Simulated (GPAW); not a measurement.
The system is SiO2.

```xyz
9
Lattice="3.9756 2.2953 2.6165 -3.9756 2.2953 2.6165 0.0000 -4.5906 2.6165" Properties=species:S:1:pos:R:3 pbc="T T T"
Si   -0.8574   -1.4851    3.9248
Si   -0.8574    1.4851    3.9248
Si    1.7148    0.0000    3.9248
O    -1.3237    2.2953    2.6165
O     2.6496   -0.0013    2.6165
O    -1.3259   -2.2940    2.6165
O     0.7574    1.3118    3.9248
O     0.7574   -1.3118    3.9248
O    -1.5148    0.0000    3.9248
```

The cell comes from a database or a generator and needn't be the stable form of this composition.

```yaml
Program: GPAW 26.7.0
Task: relaxation of cell and atoms
Functional: PBE
Dispersion: D3(op)
Potentials_or_basis: GPAW PAW data sets (gpaw-data 1.2.1)
Cutoff: 800 eV
Basis: pw
k_mesh: 3 × 3 × 3
Occupations: fermi-dirac, width 0.05 eV
Spin: no spin polarisation
```

At the start: pressure 6.1 GPa; volume 15.92 Å³/atom.

How do energy, volume and symmetry change on relaxing?

Over 12 steps the energy falls by 13.2 meV/atom and the volume is 16.33 Å³/atom (+2.6 %); space group R32 (No. 155, to 0.05 Å).

Step by step:
| step | energy change (eV) | largest force (eV/Å) | pressure (GPa) | volume (Å³) |
| --- | --- | --- | --- | --- |
| 1 | 0.0000 | 0.7430 | 6.11 | 143.26 |
| 2 | -0.0463 | 0.5049 | 4.84 | 143.67 |
| 3 | -0.1018 | 0.1401 | 1.45 | 144.90 |
| 4 | -0.1049 | 0.1583 | 1.16 | 145.09 |
| 5 | -0.1135 | 0.1013 | 0.25 | 145.88 |
| 6 | -0.1149 | 0.0609 | 0.22 | 146.05 |
| 7 | -0.1154 | 0.0588 | 0.30 | 146.12 |
| 8 | -0.1160 | 0.0520 | 0.35 | 146.21 |
| 9 | -0.1172 | 0.0791 | 0.35 | 146.45 |
| 10 | -0.1182 | 0.0642 | 0.23 | 146.75 |
| 11 | -0.1187 | 0.0229 | 0.07 | 146.92 |
| 12 | -0.1187 | 0.0026 | 0.01 | 146.93 |

Final structure:
```xyz
9
Lattice="4.0009 2.3099 2.6498 -4.0009 2.3099 2.6498 0.0000 -4.6198 2.6498" Properties=species:S:1:pos:R:3 pbc="T T T"
Si   -0.8646   -1.4974    3.9746
Si   -0.8646    1.4974    3.9746
Si    1.7291    0.0000    3.9746
O    -1.3599    2.3099    2.6498
O     2.6804    0.0228    2.6498
O    -1.3205   -2.3327    2.6498
O     0.7738    1.3402    3.9746
O     0.7738   -1.3402    3.9746
O    -1.5476    0.0000    3.9746
```

Caveat: the k mesh is coarse; the real-space grid changes only in steps as the cell moves.

Timing: a run of the GPAW calculation behind this (9 atoms in its input) took 7.9 min (wall time) on one thread of Arm Neoverse V1. The host was shared with other jobs, which can slow a run.
